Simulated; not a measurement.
Runs of the program on Si. The typed cell holds 1 atom: a = 2.765 Å, b = 2.307 Å, c = 2.655 Å, α = 60.64°, β = 73.23°, γ = 67.05°. This isn't the form of Si at room conditions, which is diamond.

| task | level | cell | screening (1/Å) | share of exact exchange | points for each segment of the path | gap on the mesh (eV) | pressure (GPa) |
| --- | --- | --- | --- | --- | --- | --- | --- |
| single point | HSE06 form with a typed share of exact exchange | cell sheared at random, sigma 0.1, atoms nudged by 0.01 Å | 0.2 | 0.25 | - | none | (b) |
| single point | PBE0 | cell sheared at random, sigma 0.1, atoms nudged by 0.01 Å | - | - | - | none | 11.3 |
| relaxation of cell and atoms | HSE06 | relaxed from: cell sheared at random, sigma 0.1, atoms nudged by 0.01 Å | - | - | - | none | 0.0 |
| single point | HSE06 form with a typed share of exact exchange | cell sheared at random, sigma 0.1, atoms nudged by 0.01 Å | 0.3 | 0.25 | - | none | 12.4 |
| single point | HSE06 form with a typed share of exact exchange | cell sheared at random, sigma 0.1, atoms nudged by 0.01 Å | 0.1 | 0.25 | - | none | 11.6 |
| single point | HSE06 form with a typed share of exact exchange | cell sheared at random, sigma 0.1, atoms nudged by 0.01 Å | 0.15 | 0.25 | - | none | 11.8 |
| band structure | HSE06 | cell sheared at random, sigma 0.1, atoms nudged by 0.01 Å | - | - | 4 | none | (a) |
| single point | B3LYP | cell sheared at random, sigma 0.1, atoms nudged by 0.01 Å | - | - | - | none | 18.6 |

Alike in all rows: potentials or basis built-in PAW; no spin polarisation; k mesh 5 × 7 × 6; cutoff (eV) 420; smearing fermi-dirac 0.05 eV; the mesh is coarse, so values aren't converged.

**Question.** Fill in the values left out.

**Answer.** (a) 12.1; (b) 12.0.

Caveats: all runs use coarse meshes; the PAW data sets come from PBE, with cores solved anew for the run's functional, which leaves a small shift of forces and pressure; the thresholds are loose for stress (some runs); the plane-wave basis is chosen anew once the cell has moved, so the energies of steps on either side of that aren't comparable (some runs); so large a pressure means that the cell lies far from this level's equilibrium, or that cutoff or potentials fall short (some runs).

A gap of «none» marks a metal or a gap under the smearing width.

Time and hardware: 8 timed runs behind this needed 20 s to 4.6 min of wall time each (median 39 s), on one NVIDIA H100 GPU, with 2 threads of AMD EPYC 7R13 (Zen 3). For example: B3LYP single point, 31 s; PBE0 single point, 39 s; HSE06 band structure, 59 s; HSE06 cell relaxation, 4.6 min. This isn't a like-for-like benchmark. The hosts were shared with other jobs. The program was a development build.
